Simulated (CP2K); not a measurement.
# InAs (P6_3mc) in CP2K: band structure with vdW-DF2

Aim: the band structure of InAs with vdW-DF2.

Program: CP2K 2026.2. These are calculated values, not measurements. Logs are shortened: lines on timing, memory, paths and dates and some standing lists are left out, and cuts for length are marked.

### Step 1. The crystal as given

The structure is hexagonal, space group P6_3mc (No. 186). Conventional cell: a = 4.311 Å, b = 4.311 Å, c = 7.089 Å, α = 90.00°, β = 90.00°, γ = 120.00°. Around In (site symmetry 3m) lie 4 As at 2.64 to 2.65 Å. As (site symmetry 3m) has 4 In at 2.64 to 2.65 Å as nearest neighbours.

Measurements of this composition are mostly on another form, of space group No. 216.

### Step 2. Band structure, vdW-DF2

inas_bands.inp reads:

```
&GLOBAL
  PROJECT inas_bands
  RUN_TYPE ENERGY_FORCE
  PRINT_LEVEL LOW
&END GLOBAL
&FORCE_EVAL
  METHOD QS
  STRESS_TENSOR ANALYTICAL
  &DFT
    BASIS_SET_FILE_NAME BASIS_MOLOPT_UZH
    POTENTIAL_FILE_NAME POTENTIAL_UZH
    &MGRID
      CUTOFF 450
      REL_CUTOFF 60
      NGRIDS 4
    &END MGRID
    &QS
      METHOD GPW
      EPS_DEFAULT 1.0E-9
    &END QS
    &KPOINTS
      SCHEME MONKHORST-PACK 7 7 4
      GAMMA_CENTERED T
      SYMMETRY T
      SYMMETRY_BACKEND SPGLIB
    &END KPOINTS
    &SCF
      SCF_GUESS ATOMIC
      EPS_SCF 1.0E-6
      MAX_SCF 100
      ADDED_MOS 14
      CHOLESKY OFF
      EPS_EIGVAL 1.0E-7
      &DIAGONALIZATION ON
        ALGORITHM STANDARD
      &END DIAGONALIZATION
      &MIXING ON
        METHOD BROYDEN_MIXING
        ALPHA 0.4
        BETA 1.5
        NBUFFER 8
      &END MIXING
      &SMEAR ON
        METHOD FERMI_DIRAC
        ELECTRONIC_TEMPERATURE [K] 580.226
      &END SMEAR
    &END SCF
    &XC
      &XC_FUNCTIONAL
        &GGA_X_RPW86
        &END GGA_X_RPW86
        &LDA_C_PW
        &END LDA_C_PW
      &END XC_FUNCTIONAL
      &VDW_POTENTIAL
        POTENTIAL_TYPE NON_LOCAL
        &NON_LOCAL
          TYPE LMKLL
          KERNEL_FILE_NAME vdW_kernel_table.dat
          CUTOFF 300
        &END NON_LOCAL
      &END VDW_POTENTIAL
    &END XC
    &PRINT
      &KPOINTS ON
      &END KPOINTS
      &MULLIKEN ON
        &EACH
          QS_SCF 0
          GEO_OPT 0
          CELL_OPT 0
          MD 0
        &END EACH
        ADD_LAST NUMERIC
      &END MULLIKEN
      &MO ON
        ENERGIES T
        OCCUPATION_NUMBERS T
        &EACH
          QS_SCF 0
          GEO_OPT 0
          CELL_OPT 0
          MD 0
        &END EACH
        ADD_LAST NUMERIC
      &END MO
      &BAND_STRUCTURE
        FILE_NAME bands.bs
        ADDED_MOS 6
        &KPOINT_SET
          UNITS B_VECTOR
          NPOINTS 8
          SPECIAL_POINT GAMMA 0.00000000 0.00000000 0.00000000
          SPECIAL_POINT M 0.50000000 0.00000000 0.00000000
          SPECIAL_POINT K 0.33333333 0.33333333 0.00000000
          SPECIAL_POINT GAMMA 0.00000000 0.00000000 0.00000000
          SPECIAL_POINT A 0.00000000 0.00000000 0.50000000
          SPECIAL_POINT L 0.50000000 0.00000000 0.50000000
          SPECIAL_POINT H 0.33333333 0.33333333 0.50000000
          SPECIAL_POINT A 0.00000000 0.00000000 0.50000000
        &END KPOINT_SET
        &KPOINT_SET
          UNITS B_VECTOR
          NPOINTS 8
          SPECIAL_POINT L 0.50000000 0.00000000 0.50000000
          SPECIAL_POINT M 0.50000000 0.00000000 0.00000000
        &END KPOINT_SET
        &KPOINT_SET
          UNITS B_VECTOR
          NPOINTS 8
          SPECIAL_POINT K 0.33333333 0.33333333 0.00000000
          SPECIAL_POINT H 0.33333333 0.33333333 0.50000000
        &END KPOINT_SET
      &END BAND_STRUCTURE
    &END PRINT
  &END DFT
  &SUBSYS
    &CELL
      ABC 4.3113997005 4.3113997005 7.0887855800
      ALPHA_BETA_GAMMA 90.0000000000 90.0000000000 120.0000000006
      PERIODIC XYZ
    &END CELL
    &COORD
      SCALED
      In  0.3333333333 0.6666666667 0.0005881400
      In  0.6666666667 0.3333333333 0.5005881400
      As  0.3333333333 0.6666666667 0.3749118600
      As  0.6666666667 0.3333333333 0.8749118600
    &END COORD
    &KIND In
      BASIS_SET TZVP-MOLOPT-PBE-GTH-q13
      POTENTIAL GTH-PBE-q13
    &END KIND
    &KIND As
      BASIS_SET TZVP-MOLOPT-PBE-GTH-q5
      POTENTIAL GTH-PBE-q5
    &END KIND
    &PRINT
      &ATOMIC_COORDINATES ON
      &END ATOMIC_COORDINATES
      &CELL ON
      &END CELL
    &END PRINT
  &END SUBSYS
  &PRINT
    &FORCES ON
    &END FORCES
    &STRESS_TENSOR ON
    &END STRESS_TENSOR
  &END PRINT
&END FORCE_EVAL
```

Potentials or basis: POTENTIAL_UZH In GTH-PBE-q13, As GTH-PBE-q5; TZVP-MOLOPT-PBE-GTH basis.

The run is started by

```bash
$ OMP_NUM_THREADS=2 cp2k.psmp -i inas_bands.inp -o inas_bands.out
```

inas_bands.out:

```text

 CP2K| version string:                                       CP2K version 2026.2
 CP2K| Input file name                                            inas_bands.inp

 GLOBAL| Force Environment number                                              1
 GLOBAL| Basis set file name                                    BASIS_MOLOPT_UZH
 GLOBAL| Potential file name                                       POTENTIAL_UZH
 GLOBAL| MM Potential file name                                     MM_POTENTIAL
 GLOBAL| Coordinate file name                                      __STD_INPUT__
 GLOBAL| Method name                                                        CP2K
 GLOBAL| Project name                                                 inas_bands
 GLOBAL| Run type                                                   ENERGY_FORCE
 GLOBAL| FFT library                                                       FFTW3
[... 5 lines left out ...]
 GLOBAL| Global print level                                                  LOW
 GLOBAL| Total number of message passing processes                             1
 GLOBAL| Number of threads for this process                                    2
 GLOBAL| CPU model name                     Intel(R) Xeon(R) Processor @ 2.70GHz

 CELL| Volume [angstrom^3]:                                           114.114031
 CELL| Vector a [angstrom]:       4.311     0.000     0.000   |a| =     4.311400
 CELL| Vector b [angstrom]:      -2.156     3.734     0.000   |b| =     4.311400
 CELL| Vector c [angstrom]:       0.000     0.000     7.089   |c| =     7.088786
 CELL| Angle (b,c), alpha [degree]:                                    90.000000
 CELL| Angle (a,c), beta  [degree]:                                    90.000000
 CELL| Angle (a,b), gamma [degree]:                                   120.000000
 CELL| Numerically orthorhombic:                                              NO
 CELL| Periodicity                                                           XYZ

 CELL_REF| Volume [angstrom^3]:                                       114.114031
 CELL_REF| Vector a [angstrom     4.311     0.000     0.000   |a| =     4.311400
 CELL_REF| Vector b [angstrom    -2.156     3.734     0.000   |b| =     4.311400
 CELL_REF| Vector c [angstrom     0.000     0.000     7.089   |c| =     7.088786
 CELL_REF| Angle (b,c), alpha [degree]:                                90.000000
 CELL_REF| Angle (a,c), beta  [degree]:                                90.000000
 CELL_REF| Angle (a,b), gamma [degree]:                               120.000000
 CELL_REF| Numerically orthorhombic:                                          NO
 CELL_REF| Periodicity                                                       XYZ

[... 9 lines left out ...]

  Total number of            - Atomic kinds:                                   2
                             - Atoms:                                          4
                             - Shell sets:                                     4
                             - Shells:                                        34
                             - Primitive Cartesian functions:                 20
                             - Cartesian basis functions:                    116
                             - Spherical basis functions:                    102

  Maximum angular momentum of- Orbital basis functions:                        3
                             - Local part of the GTH pseudopotential:          0
[... 311 lines left out ...]
 MO| Band gap:            0.176023 a.u.          4.789838 eV

 MO| EIGENVALUES AND OCCUPATION NUMBERS FOR K POINT 6
 MO|
 MO|  Index      Eigenvalue [a.u.]        Eigenvalue [eV]             Occupation
 MO|      1              -0.393608             -10.710611               2.000000
 MO|      2              -0.393608             -10.710607               2.000000
 MO|      3              -0.388067             -10.559836               2.000000
 MO|      4              -0.388067             -10.559829               2.000000
 MO|      5              -0.387889             -10.554984               2.000000
 MO|      6              -0.387888             -10.554973               2.000000
[... 328 lines left out ...]
 MO|     31               0.593356              16.146047               0.000000
 MO|     32               0.604598              16.451958               0.000000
 MO| Sum:                                                              35.999995
 MO| E(Fermi):            0.153859 a.u.          4.186721 eV

 [... the levels of further k-points ...]

 !-----------------------------------------------------------------------------!
                     Mulliken Population Analysis

 #  Atom  Element  Kind  Atomic population                           Net charge
       1     In       1         12.752402                              0.247598
       2     In       1         12.752180                              0.247820
       3     As       2          5.247900                             -0.247900
       4     As       2          5.247518                             -0.247518
 # Total charge                             36.000000                 -0.000000

 !-----------------------------------------------------------------------------!

 KPOINTS| Band Structure Calculation
 KPOINTS| Number of k-point sets                                               3
 KPOINTS| Number of added MOs/bands                                            6
 KPOINTS| Number of k-points in set    1                                      57
 KPOINTS| In units of b-vector [2pi/Bohr]
 KPOINTS| Special point     1       GAMMA     0.000000     0.000000     0.000000
 KPOINTS| Special point     2           M     0.500000     0.000000     0.000000
 KPOINTS| Special point     3           K     0.333333     0.333333     0.000000
 KPOINTS| Special point     4       GAMMA     0.000000     0.000000     0.000000
 KPOINTS| Special point     5           A     0.000000     0.000000     0.500000
 KPOINTS| Special point     6           L     0.500000     0.000000     0.500000
 KPOINTS| Special point     7           H     0.333333     0.333333     0.500000
 KPOINTS| Special point     8           A     0.000000     0.000000     0.500000
 KPOINTS| Number of k-points in set    2                                       9
 KPOINTS| In units of b-vector [2pi/Bohr]
 KPOINTS| Special point     1           L     0.500000     0.000000     0.500000
 KPOINTS| Special point     2           M     0.500000     0.000000     0.000000
 KPOINTS| Number of k-points in set    3                                       9
 KPOINTS| In units of b-vector [2pi/Bohr]
 KPOINTS| Special point     1           K     0.333333     0.333333     0.000000
 KPOINTS| Special point     2           H     0.333333     0.333333     0.500000

 ENERGY| Total FORCE_EVAL ( QS ) energy [hartree]           -125.977468509061055

 FORCES| Atomic forces [hartree/bohr]
 FORCES|   Atom     x               y               z               |f|
 FORCES|      1 -2.29692798E-07  1.15544289E-07  6.78571213E-04   6.78571262E-04
 FORCES|      2  2.29632091E-07 -1.11054194E-07  6.91097805E-04   6.91097852E-04
 FORCES|      3  2.57470240E-09 -1.11337656E-08 -6.13321490E-04   6.13321490E-04
 FORCES|      4 -1.37711759E-09  6.00477211E-09 -6.15346594E-04   6.15346594E-04
 FORCES| Sum     1.13687795E-09 -6.38898449E-10  1.41000934E-04
 FORCES| Total atomic force                                       1.41000934E-04

 STRESS| Analytical stress tensor [bar]
 STRESS|                        x                   y                   z
 STRESS|      x        6.33049730043E+04   3.09765104438E-02  -4.70387002671E-04
 STRESS|      y        3.09765104438E-02   6.33049806417E+04   5.57852127960E-03
 STRESS|      z       -4.70387002671E-04   5.57852127960E-03   6.49854774559E+04
 STRESS| 1/3 Trace                                             6.38651437006E+04
 STRESS| Determinant                                           2.60430606499E+14

 STRESS| Eigenvectors and eigenvalues of the analytical stress tensor [bar]
 STRESS|                        1                   2                   3
 STRESS| Eigenvalues   6.33049456120E+04   6.33050080340E+04   6.49854774559E+04
 STRESS|      x           0.749116416444      0.662438370427     -0.000000279847
 STRESS|      y          -0.662438370422      0.749116416441      0.000003319562
 STRESS|      z           0.000002408643     -0.000002301357      0.999999999994
```

It took 2.2 min on 2 threads of Intel Xeon at 2.70GHz, shared host; peak memory 0.72 GiB.

Results:

| Item | Value |
| --- | --- |
| Free energy | -3428.0213 eV |
| Pressure | 6.4 GPa |
| Largest force | 0.036 eV/Å |
| Band gap on the k mesh | none (metal or under the smearing width) |
| Mulliken charges | In +0.25; As -0.25 e |

Forces on the atoms (eV/Å):
```
In   0.000  0.000  0.035
In   0.000  0.000  0.036
As   0.000  0.000 -0.032
As   0.000  0.000 -0.032
```

Stress tensor (GPa, compression positive):
```
6.33 0.00 0.00
0.00 6.33 0.00
0.00 0.00 6.50
```

Levels at the corners of the path, in eV from the Fermi level:
```tsv
point	band 16	band 17	band 18	band 19	band 20	band 21
Γ	-0.46	-0.12	-0.02	-0.02	0.70	3.84
M	-2.21	-1.85	-0.98	1.68	2.02	3.63
K	-2.41	-2.41	-2.20	2.63	3.93	3.93
Γ	-0.46	-0.12	-0.02	-0.02	0.70	3.84
A	-0.56	-0.56	-0.56	1.20	1.20	4.49
L	-1.78	-1.68	-1.68	1.39	1.39	3.27
H	-3.05	-1.41	-1.41	2.16	2.16	4.64
A	-0.56	-0.56	-0.56	1.20	1.20	4.49
L	-1.78	-1.68	-1.68	1.39	1.39	3.27
M	-2.21	-1.85	-0.98	1.68	2.02	3.63
K	-2.41	-2.41	-2.20	2.63	3.93	3.93
H	-3.05	-1.41	-1.41	2.16	2.16	4.64
```

Caveat: Mulliken charges move with the basis; the potentials were made for another functional, which shifts forces and pressure; spin-orbit coupling is left out, which moves the levels of the heavy elements; the basis of atomic orbitals isn't converged, which shifts pressures, moduli and gaps.
